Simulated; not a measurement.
A 4-atom cell of AsP (C2/m) from a materials database, relaxed with r2SCAN+rVV10. The symmetry is C2/m (No. 12, monoclinic); a = 10.893 Å, b = 3.488 Å, c = 4.542 Å, β = 92.0° in the conventional setting, 21.56 Å³ an atom. P is surrounded by 1 P at 2.22 Å and 2 As at 2.35 Å; As is surrounded by 2 P at 2.35 Å and 1 As at 2.51 Å.

The axes x, y and z are those of this cell:
```xyz
4
Lattice="5.4425 -1.7438 0.2079 5.4425 1.7438 0.2079 -0.0185 0.0000 4.5418" Properties=species:S:1:pos:R:3 pbc="T T T"
P     1.0686    0.0000    0.2947
P     9.7979    0.0000    4.6629
As    4.2427    0.0000    2.8770
As    6.6238    0.0000    2.0807
```

Unstrained: With HSE06 the gap is 0.438 eV and direct, at Y₂. Meshes: HSE06 6×6×4. Strains are changes of length per length, and xy shears are angles. After each strain the atoms were relaxed again with r2SCAN+rVV10 within the symmetry that the strain leaves, so tilts or polar shifts that break it weren't tested; points keep the names that they have in the unstrained zone. The values are computed, spin-unpolarised, and not measurements.

Q: Estimate what uniaxial +0.51 % along z, other directions held does to the gap.

A: HSE06: the gap goes from 0.438 to 0.488 eV (+0.050 eV).

Q: Apply isotropic +4.7 % on every length. How far does the gap move, against the unstrained cell?

A: HSE06: the gap goes from 0.438 to 1.183 eV (+0.745 eV); it turns from direct (Y₂) to indirect (Y₂ → (0.165, 0.165, 0.346)).

Q: Estimate what biaxial -4.33 % in x and y, z held does to the gap.

A: HSE06: the gap goes from 0.438 to 0.139 eV (-0.299 eV); so small a gap is at the limit of these settings.

Q: Apply xy shear, engineering strain (angle) -3.42 %. How far does the gap move, against the unstrained cell?

A: HSE06: the gap goes from 0.438 to 0.416 eV (-0.022 eV).

Spin-orbit coupling is left out.

Where an edge lies off the special points, it is a point of the mesh or the k point where a search put PBE's edge or least direct gap, reused for the other functionals, whose own edges may lie a little apart.

Coordinates of k points refer to the reciprocal vectors of the primitive cell of the runs.

The meshes of the hybrids are coarse, so their gaps aren't converged to the digits shown.

Run times: 5 timed runs behind this (HSE06 single point; inputs of 4 atoms) took 2.1 to 2.9 min of wall time each (median 2.3 min), on 4 threads of Arm Neoverse V1. Launch command: `dft run input.yaml --threads 4 --pin off --max-ram 4608MiB --backend cpu --events-out ev --progress --plain --runs-dir out`. The hosts were shared with other jobs. The program was a development build.
